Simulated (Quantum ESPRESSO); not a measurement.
Crystal: HgS.

```
Hg S
1.0
     0.00000    2.92585    2.92585
     2.92585    0.00000    2.92585
     2.92585    2.92585    0.00000
Hg S
1 1
Direct
  0.00000 0.00000 0.00000
  0.75000 0.75000 0.75000
```

Measurements of this composition are mostly on another form, of space group No. 152.

Base run:

```yaml
Program: Quantum ESPRESSO 7.5
Functional: PW86PBE
Potentials_or_basis: PseudoDojo 0.4.1 SR PBE standard
Cutoff: 898 eV
Density_cutoff: 3592 eV
k_mesh: 8 × 8 × 8
Occupations: fermi-dirac, width 0.05 eV
Spin: no spin polarisation
```

Its results: band gap on the k mesh none (metal or under the smearing width); pressure 6.8 GPa.

**Question.** The run is repeated on the same cell with these changes: functional from PW86PBE to rPW86PBE; dispersion from none to rVV10. What comes out?

**Answer.** Band gap on the k mesh none (metal or under the smearing width); pressure 5.0 GPa.

Several settings changed at once, so the effect can't be laid on one alone.

Caveats: the potentials were made for another functional, which shifts forces and pressure; spin-orbit coupling is left out, which moves the levels of the heavy elements; pairwise dispersion overbinds metals, which lowers pressure and volume (some runs).

Of two timed runs behind this (inputs of 2 atoms), the shorter took 53 s of wall time and the longer 58 s, on one thread of AMD EPYC 7B13 (Zen 3). Among them: PW86PBE band structure, 53 s. The hosts were shared with other jobs.
